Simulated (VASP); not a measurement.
# LiCaAlF6 (Colquiriite) (P-31c) in VASP: settings compared

The runs below take LiCaAlF6 (Colquiriite) through electric field gradients, with PBE, r2SCAN.

Everything below comes from runs of VASP 6.6.1. Logs are shortened: lines on timing, memory, paths and dates and some standing lists are left out, and cuts for length are marked.

**1. Starting point**

The structure is trigonal, space group P-31c (No. 163). Conventional cell: a = 5.008 Å, b = 5.008 Å, c = 9.642 Å, α = 90.00°, β = 90.00°, γ = 120.00°. Li (site symmetry 32) has 6 F at 2.01 Å as nearest neighbours. Ca (site symmetry -3) is surrounded by 6 F at 2.28 Å. Al (site symmetry 32) is surrounded by 6 F at 1.81 Å. Around F (site symmetry 1) lie 1 Al at 1.81 Å and 1 Li at 2.01 Å.

**2. Electric field gradients, PBE**

INCAR

```
SYSTEM = LiCaAlF6
PREC = Accurate
ENCUT = 520
EDIFF = 1E-8
ISMEAR = -1
SIGMA = 0.02
LREAL = Auto
LASPH = .True.
NELM = 80
ALGO = Normal
ISIF = 2
LWAVE = .False.
LCHARG = .False.
GGA = PE
LEFG = .True.
NBANDS = 73
```

KPOINTS

```
Automatic mesh
0
Gamma
  6 6 3
  0 0 0
```

POSCAR

```
LiCaAlF6
1.0
    5.0080000000      0.0000000000      0.0000000000
   -2.5040000000      4.3370552222      0.0000000000
    0.0000000000      0.0000000000      9.6420000000
Li Ca Al F
2 2 2 12
Direct
    0.3333333333      0.6666666667      0.2500000000
    0.6666666667      0.3333333333      0.7500000000
    0.0000000000      0.0000000000      0.0000000000
    0.0000000000      0.0000000000      0.5000000000
    0.6666666667      0.3333333333      0.2500000000
    0.3333333333      0.6666666667      0.7500000000
    0.3768000000      0.0310000000      0.1434000000
    0.9690000000      0.3458000000      0.1434000000
    0.6542000000      0.6232000000      0.1434000000
    0.9690000000      0.6232000000      0.3566000000
    0.6542000000      0.0310000000      0.3566000000
    0.3768000000      0.3458000000      0.3566000000
    0.6232000000      0.9690000000      0.8566000000
    0.0310000000      0.6542000000      0.8566000000
    0.3458000000      0.3768000000      0.8566000000
    0.0310000000      0.3768000000      0.6434000000
    0.3458000000      0.9690000000      0.6434000000
    0.6232000000      0.6542000000      0.6434000000
```

Potentials or basis: VASP PAW PBE potentials, release 64 (Li_sv, Ca_sv, Al, F).

Launch:

```bash
$ cat potpaw_PBE.64/Li_sv/POTCAR potpaw_PBE.64/Ca_sv/POTCAR potpaw_PBE.64/Al/POTCAR potpaw_PBE.64/F/POTCAR > POTCAR
$ mpirun -np 1 vasp_std > vasp.out
```

OUTCAR:

```text
SYSTEM = LiCaAlF6
   PREC = Accurate
   ENCUT = 520
   EDIFF = 1E-8
   ISMEAR = -1
   LREAL = Auto
   LASPH = .True.
   NELM = 80
   ISIF = 2
   GGA = PE

 ion  position               nearest neighbor table
   1  0.333  0.667  0.250-  10 2.01   7 2.01   8 2.01  11 2.01   9 2.01  12 2.01   5 2.89   5 2.89
                             5 2.89
   2  0.667  0.333  0.750-  16 2.01  13 2.01  14 2.01  17 2.01  15 2.01  18 2.01   6 2.89   6 2.89
                             6 2.89
   3  0.000  0.000  0.000-   7 2.28  13 2.28   8 2.28  14 2.28   9 2.28  15 2.28
   4  0.000  0.000  0.500-  11 2.28  17 2.28  12 2.28  18 2.28  10 2.28  16 2.28
   5  0.667  0.333  0.250-   8 1.81  11 1.81  10 1.81   7 1.81  12 1.81   9 1.81   1 2.89   1 2.89
                             1 2.89
   6  0.333  0.667  0.750-  14 1.81  17 1.81  16 1.81  13 1.81  18 1.81  15 1.81   2 2.89   2 2.89
                             2 2.89
   7  0.377  0.031  0.143-   5 1.81   1 2.01   3 2.28
   8  0.969  0.346  0.143-   5 1.81   1 2.01   3 2.28
   9  0.654  0.623  0.143-   5 1.81   1 2.01   3 2.28
  10  0.969  0.623  0.357-   5 1.81   1 2.01   4 2.28
  11  0.654  0.031  0.357-   5 1.81   1 2.01   4 2.28
  12  0.377  0.346  0.357-   5 1.81   1 2.01   4 2.28
  13  0.623  0.969  0.857-   6 1.81   2 2.01   3 2.28
  14  0.031  0.654  0.857-   6 1.81   2 2.01   3 2.28
  15  0.346  0.377  0.857-   6 1.81   2 2.01   3 2.28
  16  0.031  0.377  0.643-   6 1.81   2 2.01   4 2.28
  17  0.346  0.969  0.643-   6 1.81   2 2.01   4 2.28
  18  0.623  0.654  0.643-   6 1.81   2 2.01   4 2.28

  LATTYP: Found a hexagonal cell.
 ALAT       =     5.0080000000
 C/A-ratio  =     1.9253194888

  Lattice vectors:

 A1 = (   5.0080000000,   0.0000000000,   0.0000000000)
 A2 = (  -2.5040000000,   4.3370552222,   0.0000000000)
 A3 = (   0.0000000000,   0.0000000000,   9.6420000000)

Analysis of symmetry for initial positions (statically):
=====================================================================
 Subroutine PRICEL returns:
 Original cell was already a primitive cell.

 Routine SETGRP: Setting up the symmetry group for a
 hexagonal supercell.

 Subroutine GETGRP returns: Found 12 space group operations
 (whereof  6 operations were pure point group operations)
[... 1441 lines left out ...]

  FORCE on cell =-STRESS in cart. coord.  units (eV):
  Direction    XX          YY          ZZ          XY          YZ          ZX
  --------------------------------------------------------------------------------------
  -------------------------------------------------------------------------------------
  Total        5.3670868      5.3670868      5.1626897      0.0000000      0.0000000     -0.0000000
  in kB       41.0603646     41.0603646     39.4966447      0.0000000      0.0000000     -0.0000000
  external PRESSURE =      40.5391246 kB  Pullay stress =       0.0000000 kB

 VOLUME and BASIS-vectors are now :
 -----------------------------------------------------------------------------
  energy-cutoff  :      520.00
  volume of cell :      209.42
      direct lattice vectors                 reciprocal lattice vectors
     5.008000000  0.000000000  0.000000000     0.199680511  0.115285597  0.000000000
    -2.504000000  4.337055222  0.000000000     0.000000000  0.230571194  0.000000000
     0.000000000  0.000000000  9.642000000     0.000000000  0.000000000  0.103712923

 POSITION                                       TOTAL-FORCE (eV/Angst)
 -----------------------------------------------------------------------------------
     -0.00000      2.89137      2.41050        -0.000000      0.000000     -0.000000
      2.50400      1.44569      7.23150        -0.000000     -0.000000     -0.000000
      0.00000      0.00000      0.00000        -0.000000      0.000000     -0.000000
      0.00000      0.00000      4.82100        -0.000000      0.000000     -0.000000
      2.50400      1.44569      2.41050        -0.000000      0.000000     -0.000000
     -0.00000      2.89137      7.23150        -0.000000      0.000000     -0.000000
[... 10 lines left out ...]
     -0.69461      4.20261      6.20366        -0.112764      0.277635     -0.207627
      1.48287      2.83730      6.20366         0.296821     -0.041161     -0.207627
 -----------------------------------------------------------------------------------
    total drift:                               -0.000001      0.000000      0.000000

  FREE ENERGIE OF THE ION-ELECTRON SYSTEM (eV)
  ---------------------------------------------------
  free  energy   TOTEN  =      -101.2183376053 eV

  energy  without entropy=     -101.2183376053  energy(sigma->0) =     -101.21833761

 Electric field gradients (V/A^2)
---------------------------------------------------------------------
 ion       V_xx      V_yy      V_zz      V_xy      V_xz      V_yz
---------------------------------------------------------------------
   1       0.105     0.103    -0.208    -0.001    -0.000    -0.000
   2       0.105     0.103    -0.208    -0.001    -0.000    -0.000
   3       5.343     5.344   -10.687     0.000    -0.000     0.000
   4       5.343     5.344   -10.687     0.000     0.000     0.000
   5      -0.885    -0.885     1.770     0.000    -0.000    -0.000
   6      -0.885    -0.885     1.770     0.000    -0.000    -0.000
[... 10 lines left out ...]
  17     -13.322    17.505    -4.182   -20.667    35.375   -32.880
  18      27.697   -23.512    -4.185    -3.014   -46.162   -14.196
---------------------------------------------------------------------

 Electric field gradients after diagonalization (V/A^2)
 (convention: |V_zz| > |V_xx| > |V_yy|)
----------------------------------------------------------------------
 ion       V_xx      V_yy      V_zz     asymmetry (V_yy - V_xx)/ V_zz
----------------------------------------------------------------------
   1       0.105     0.102    -0.208       0.015
   2       0.105     0.102    -0.208       0.015
   3       5.344     5.343   -10.687       0.000
   4       5.344     5.343   -10.687       0.000
   5      -0.885    -0.885     1.770       0.000
   6      -0.885    -0.885     1.770       0.000
[... 10 lines left out ...]
  17     -45.323   -15.675    60.998       0.486
  18     -45.323   -15.674    60.998       0.486
----------------------------------------------------------------------

           NMR quadrupolar parameters

 Cq : quadrupolar parameter    Cq=e*Q*V_zz/h
 eta: asymmetry parameters     (V_yy - V_xx)/ V_zz
 Q  : nuclear electric quadrupole moment in mb (millibarn)
----------------------------------------------------------------------
 ion       Cq(MHz)       eta       Q (mb)
----------------------------------------------------------------------
   1      -0.001       0.015       1.000
   2      -0.001       0.015       1.000
   3      -0.026       0.000       1.000
   4      -0.026       0.000       1.000
   5       0.004       0.000       1.000
   6       0.004       0.000       1.000
[... 10 lines left out ...]
  17       0.147       0.486       1.000
  18       0.147       0.486       1.000
----------------------------------------------------------------------
```

Run time: 7.4 min. Hardware: 1 thread of Intel Xeon Platinum 8488C (Sapphire Rapids), shared host; peak memory 0.41 GiB.

Results:

```
Free energy            : -101.2183 eV
Largest force          : 0.365 eV/Å
Band gap on the k mesh : 7.92 eV, indirect (least direct gap 7.95 eV)
```

Forces on the atoms (eV/Å):
```
Li   0.000  0.000  0.000
Li   0.000  0.000  0.000
Ca   0.000  0.000  0.000
Ca   0.000  0.000  0.000
Al   0.000  0.000  0.000
Al   0.000  0.000  0.000
F   -0.113 -0.278 -0.208
F    0.297  0.041 -0.208
F   -0.184  0.236 -0.208
F    0.184  0.236  0.208
F    0.113 -0.278  0.208
F   -0.297  0.041  0.208
F    0.113  0.278  0.208
F   -0.297 -0.041  0.208
F    0.184 -0.236  0.208
F   -0.184 -0.236 -0.208
F   -0.113  0.278 -0.208
F    0.297 -0.041 -0.208
```

Electric field gradients, principal values (V/Å²):
```csv
atom,Vxx,Vyy,Vzz
1 Li,0.102,0.105,-0.208
2 Li,0.102,0.105,-0.208
3 Ca,5.343,5.344,-10.687
4 Ca,5.343,5.344,-10.687
5 Al,-0.885,-0.885,1.770
6 Al,-0.885,-0.885,1.770
7 F,-15.675,-45.323,60.998
8 F,-15.675,-45.323,60.998
9 F,-15.674,-45.323,60.998
10 F,-15.675,-45.323,60.998
11 F,-15.675,-45.323,60.998
12 F,-15.674,-45.323,60.998
13 F,-15.675,-45.323,60.998
14 F,-15.675,-45.323,60.998
15 F,-15.674,-45.323,60.998
16 F,-15.675,-45.323,60.998
17 F,-15.675,-45.323,60.998
18 F,-15.674,-45.323,60.998
```

Caveat: the cutoff is under 1.25 times the usual one of these potentials, so pressure, stress and relaxed cells hold a basis-set (Pulay) error; an odd mesh through Γ misses points on the zone boundary, where band edges often lie.

**3. Electric field gradients, r2SCAN**

POSCAR

```
LiCaAlF6
1.0
    5.0080000000      0.0000000000      0.0000000000
   -2.5040000000      4.3370552222      0.0000000000
    0.0000000000      0.0000000000      9.6420000000
Li Ca Al F
2 2 2 12
Direct
    0.3333333333      0.6666666667      0.2500000000
    0.6666666667      0.3333333333      0.7500000000
    0.0000000000      0.0000000000      0.0000000000
    0.0000000000      0.0000000000      0.5000000000
    0.6666666667      0.3333333333      0.2500000000
    0.3333333333      0.6666666667      0.7500000000
    0.3750063306      0.0274661483      0.1422918135
    0.9725338517      0.3475401823      0.1422918135
    0.6524598177      0.6249936694      0.1422918135
    0.9725338517      0.6249936694      0.3577081865
    0.6524598177      0.0274661483      0.3577081865
    0.3750063306      0.3475401823      0.3577081865
    0.6249936694      0.9725338517      0.8577081865
    0.0274661483      0.6524598177      0.8577081865
    0.3475401823      0.3750063306      0.8577081865
    0.0274661483      0.3750063306      0.6422918135
    0.3475401823      0.9725338517      0.6422918135
    0.6249936694      0.6524598177      0.6422918135
```

INCAR.step1

```
SYSTEM = LiCaAlF6
ALGO     = Normal         ! electronic algorithm
EDIFF    = 1E-4           ! SCF threshold, eV
ENCUT    = 520            ! plane-wave cutoff, eV
GGA      = PE             ! functional
ISMEAR   = -1             ! smearing method
LASPH    = .True.         ! aspherical terms in the spheres
LCHARG   = .False.        ! write CHGCAR
LREAL    = Auto         
LWAVE    = .True.         ! write WAVECAR
NBANDS   = 73             ! bands
NELM     = 100            ! most SCF steps
PREC     = Accurate       ! precision mode
SIGMA    = 0.02           ! smearing width, eV
```

INCAR.step2

```
SYSTEM = LiCaAlF6
ALGO     = Normal         ! electronic algorithm
EDIFF    = 1E-8           ! SCF threshold, eV
ENCUT    = 520            ! plane-wave cutoff, eV
ISIF     = 2              ! what is computed and relaxed
ISMEAR   = -1             ! smearing method
ISTART   = 1            
LASPH    = .True.         ! aspherical terms in the spheres
LCHARG   = .False.        ! write CHGCAR
LEFG     = .True.       
LMIXTAU  = .True.       
LREAL    = Auto         
LWAVE    = .False.        ! write WAVECAR
METAGGA  = R2SCAN         ! meta-GGA
NBANDS   = 73             ! bands
NELM     = 100            ! most SCF steps
PREC     = Accurate       ! precision mode
SIGMA    = 0.02           ! smearing width, eV
```

KPOINTS

```
k-points
0
Gamma
  6 6 3
  0 0 0
```

Potentials or basis: VASP PAW PBE potentials, release 64 (Li_sv, Ca_sv, Al, F).

Launch:

```bash
$ cat potpaw_PBE.64/Li_sv/POTCAR potpaw_PBE.64/Ca_sv/POTCAR potpaw_PBE.64/Al/POTCAR potpaw_PBE.64/F/POTCAR > POTCAR
$ cp INCAR.step1 INCAR
$ mpirun -np 1 vasp_std > vasp.out
$ cp INCAR.step2 INCAR
$ mpirun -np 1 vasp_std > vasp.out
```

OUTCAR:

```text
SYSTEM = LiCaAlF6
   EDIFF = 1E-8
   ENCUT = 520
   ISIF = 2
   ISMEAR = -1
   ISTART = 1
   LASPH = .True.
   LREAL = Auto
   METAGGA = R2SCAN
   NELM = 100
   PREC = Accurate

 ion  position               nearest neighbor table
   1  0.333  0.667  0.250-  10 2.00   7 2.00   8 2.00  11 2.00   9 2.00  12 2.00   5 2.89   5 2.89
                             5 2.89
   2  0.667  0.333  0.750-  16 2.00  13 2.00  14 2.00  17 2.00  15 2.00  18 2.00   6 2.89   6 2.89
                             6 2.89
   3  0.000  0.000  0.000-   7 2.27  13 2.27   8 2.27  14 2.27   9 2.27  15 2.27
   4  0.000  0.000  0.500-  11 2.27  17 2.27  12 2.27  18 2.27  10 2.27  16 2.27
   5  0.667  0.333  0.250-   8 1.82  11 1.82  10 1.82   7 1.82  12 1.82   9 1.82   1 2.89   1 2.89
                             1 2.89
   6  0.333  0.667  0.750-  14 1.82  17 1.82  16 1.82  13 1.82  18 1.82  15 1.82   2 2.89   2 2.89
                             2 2.89
   7  0.375  0.027  0.142-   5 1.82   1 2.00   3 2.27
[... 1545 lines left out ...]
 (convention: |V_zz| > |V_xx| > |V_yy|)
----------------------------------------------------------------------
 ion       V_xx      V_yy      V_zz     asymmetry (V_yy - V_xx)/ V_zz
----------------------------------------------------------------------
   1       0.190     0.187    -0.377       0.008
   2       0.190     0.187    -0.377       0.008
   3       5.009     5.008   -10.017       0.000
   4       5.009     5.008   -10.017       0.000
   5      -0.802    -0.802     1.604       0.000
   6      -0.802    -0.802     1.604       0.000
[... 10 lines left out ...]
  17     -43.244   -17.531    60.774       0.423
  18     -43.240   -17.535    60.775       0.423
----------------------------------------------------------------------

           NMR quadrupolar parameters

 Cq : quadrupolar parameter    Cq=e*Q*V_zz/h
 eta: asymmetry parameters     (V_yy - V_xx)/ V_zz
 Q  : nuclear electric quadrupole moment in mb (millibarn)
----------------------------------------------------------------------
 ion       Cq(MHz)       eta       Q (mb)
----------------------------------------------------------------------
   1      -0.001       0.008       1.000
   2      -0.001       0.008       1.000
   3      -0.024       0.000       1.000
   4      -0.024       0.000       1.000
   5       0.004       0.000       1.000
   6       0.004       0.000       1.000
[... 10 lines left out ...]
  17       0.147       0.423       1.000
  18       0.147       0.423       1.000
----------------------------------------------------------------------
```

OUTCAR.step1:

```text
SYSTEM = LiCaAlF6
   EDIFF = 1E-4
   ENCUT = 520
   GGA = PE
   ISMEAR = -1
   LASPH = .True.
   LREAL = Auto
   NELM = 100
[... 1512 lines left out ...]
     -0.00000      2.89137      7.23150         0.000000      0.000000      0.000000
[... 10 lines left out ...]
     -0.69474      4.21793      6.19298         0.015870      0.027081      0.009756
      1.49621      2.82975      6.19298         0.015518     -0.027284      0.009756
 -----------------------------------------------------------------------------------
    total drift:                               -0.000001      0.000000      0.000000

  FREE ENERGIE OF THE ION-ELECTRON SYSTEM (eV)
  ---------------------------------------------------
  free  energy   TOTEN  =      -101.2588988172 eV

  energy  without entropy=     -101.2588988172  energy(sigma->0) =     -101.25889882
```

Wall time 21 min (1 thread of Intel Xeon Platinum 8488C (Sapphire Rapids), shared host); peak memory 0.45 GiB.

What came out:

* Free energy: -139.2276 eV
* Largest force: 0.276 eV/Å
* Band gap on the k mesh: 8.76 eV, indirect (least direct gap 8.80 eV)

Forces in eV/Å, atoms in the order of the input:
```
Li   0.000  0.000  0.000
Li   0.000  0.000  0.000
Ca   0.000  0.000  0.000
Ca   0.000  0.000  0.000
Al   0.000  0.000  0.000
Al   0.000  0.000  0.000
F    0.122  0.139  0.205
F   -0.181  0.037  0.205
F    0.059 -0.175  0.205
F   -0.059 -0.175 -0.205
F   -0.122  0.139 -0.205
F    0.181  0.037 -0.205
F   -0.122 -0.139 -0.205
F    0.181 -0.037 -0.205
F   -0.059  0.175 -0.205
F    0.059  0.175  0.205
F    0.122 -0.139  0.205
F   -0.181 -0.037  0.205
```

Levels at points of the mesh, in eV from the valence-band top:
| k point | band 54 | band 55 | band 56 | band 57 | band 58 | band 59 | band 60 | band 61 | band 62 | band 63 |
| --- | --- | --- | --- | --- | --- | --- | --- | --- | --- | --- |
| (0.00, 0.00, 0.00) | -0.16 | -0.16 | -0.16 | -0.04 | -0.04 | 8.76 | 10.35 | 10.39 | 10.45 | 10.45 |
| (0.50, 0.00, 0.00) | -0.23 | -0.15 | -0.11 | -0.05 | -0.02 | 10.16 | 10.33 | 10.38 | 10.42 | 10.42 |

Electric field gradients, principal values (V/Å²):
```tsv
atom	Vxx	Vyy	Vzz
1 Li	0.187	0.190	-0.377
2 Li	0.187	0.190	-0.377
3 Ca	5.008	5.009	-10.017
4 Ca	5.008	5.009	-10.017
5 Al	-0.802	-0.802	1.604
6 Al	-0.802	-0.802	1.604
7 F	-17.538	-43.242	60.780
8 F	-17.531	-43.244	60.774
9 F	-17.535	-43.240	60.775
10 F	-17.538	-43.242	60.780
11 F	-17.531	-43.244	60.774
12 F	-17.535	-43.240	60.775
13 F	-17.538	-43.242	60.780
14 F	-17.531	-43.244	60.774
15 F	-17.535	-43.240	60.775
16 F	-17.538	-43.242	60.780
17 F	-17.531	-43.244	60.774
18 F	-17.535	-43.240	60.775
```

Caveat: the cutoff is under 1.25 times the usual one of these potentials, so pressure, stress and relaxed cells hold a basis-set (Pulay) error; the PAW data sets were made with another functional, which shifts forces and pressure a little; an odd mesh through Γ misses points on the zone boundary, where band edges often lie. r2SCAN opens gaps a little over a GGA but as a rule still falls short of measured ones.
